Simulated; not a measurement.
# Sc2Al: relaxed-ion elastic tensor

All numbers below come from DFT PBE, scalar-relativistic, plane waves, PAW. Settings: 420 eV plane-wave cutoff, Γ-centred 12×12×6 mesh, Fermi-Dirac smearing of 0.15 eV. No spin polarisation.

Equilibrium structure at this level:
```xyz
6
Lattice="4.8992 0.0000 0.0000 -2.4496 4.2429 0.0000 0.0000 0.0000 6.1716" Properties=species:S:1:pos:R:3 pbc="T T T"
Sc    0.0000    0.0000    0.0000
Sc    0.0000    0.0000    3.0858
Sc    0.0000    2.8286    4.6287
Sc    2.4496    1.4143    1.5429
Al    0.0000    2.8286    1.5429
Al    2.4496    1.4143    4.6287
```

It was relaxed at this level from a Materials Project cell. In a metal, frequencies and elastic constants depend on the k mesh and the smearing, soft modes and shear constants most.

Question: Give the relaxed-ion elastic constants (GPa, Voigt order xx yy zz yz xz xy, on the Cartesian axes of the cell above).

Answer:
C11 = 134.8, C12 = 56.5, C13 = 26.4, C22 = 134.8, C23 = 26.4, C33 = 138.1, C44 = 46.8, C55 = 46.8, C66 = 39.1 GPa; the others vanish.

Question: Is the crystal stable against homogeneous strain?

Answer: Yes: the least eigenvalue of the tensor is 39.1 GPa.

Question: And the moduli of a polycrystal (Hill averages)?

Answer: B = 69 GPa, G = 46 GPa, E = 113 GPa, ν = 0.23.

Time and hardware: the PBE elastic-constant run behind this (6 atoms in its input) took 13 min of wall time on one thread of Intel Xeon Platinum 8488C (Sapphire Rapids), with a peak memory of 1.1 GiB. Command: `dft run input.yaml --threads 1 --pin off --max-ram 2560MiB --backend cpu --events-out ev --progress --plain --runs-dir out`. The host was shared, so the time is rough. The program was a development build.
